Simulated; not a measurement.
LiGaGe: what symmetry allows forces and stress to be

```yaml
crystal:
  lattice:
    - [4.19041, 0.00000, 0.00000]
    - [-2.09520, 3.62900, 0.00000]
    - [0.00000, 0.00000, 6.60454]
  atoms:
    - { symbol: Li, position: [0.00000, 0.00000, 0.25766] }
    - { symbol: Li, position: [0.00000, 0.00000, 0.75766] }
    - { symbol: Ga, position: [0.33333, 0.66667, 0.06919] }
    - { symbol: Ga, position: [0.66667, 0.33333, 0.56919] }
    - { symbol: Ge, position: [0.33333, 0.66667, 0.42315] }
    - { symbol: Ge, position: [0.66667, 0.33333, 0.92315] }
```

Computed with an electronic-structure code, DFT PBE, scalar-relativistic, plane waves, PAW.

Settings: cutoff 420 eV, Γ-centred mesh 12×12×6 on the computed 6-atom cell, Gaussian smearing of 0.10 eV; no spin polarisation.

This distorted cell has space group P6_3mc, with 12 operations.

Q: Without a calculation: in which directions can each atom feel a force?

A: A force must be left unchanged by every operation that keeps its atom in place, so it lies in the space that those operations leave fixed. Atoms that the group maps onto each other feel forces of one size.
```tsv
atom	site symmetry	operations at the site	equivalent to atom	allowed force (Cartesian)
Li1	3m.	6	1	along (0.00, 0.00, 1.00)
Li2	3m.	6	1	along (0.00, 0.00, 1.00)
Ga3	3m.	6	3	along (0.00, 0.00, 1.00)
Ga4	3m.	6	3	along (0.00, 0.00, 1.00)
Ge5	3m.	6	5	along (0.00, 0.00, 1.00)
Ge6	3m.	6	5	along (0.00, 0.00, 1.00)
```

That leaves 3 independent force components of 18, tied by 1 condition that the forces sum to zero, so 2 remain. A relaxation in this cell that keeps the symmetry moves the atoms in these directions alone.

Q: And the stress tensor?

A: It must be invariant under the point group, which leaves 2 independent components: yz, xz, xy vanish; xx = yy.

Q: Do the computed values obey this?

A: Yes. Forces (eV/Å):
```
Li1  0.000  0.000  0.024
Li2  0.000  0.000  0.024
Ga3  0.000  0.000 -1.933
Ga4  0.000  0.000 -1.933
Ge5  0.000  0.000  1.909
Ge6  0.000  0.000  1.909
```

Stress (GPa, compression positive, xx yy zz yz xz xy): 1.52 1.52 11.50 0.00 0.00 0.00. The program imposes the same operations on density, forces and stress, so this confirms the analysis and is no independent test of the calculation.

Timing: the PBE single point behind this (6 atoms in its input) took 34 s (wall time) on one thread (processor not recorded). The program was a development build.
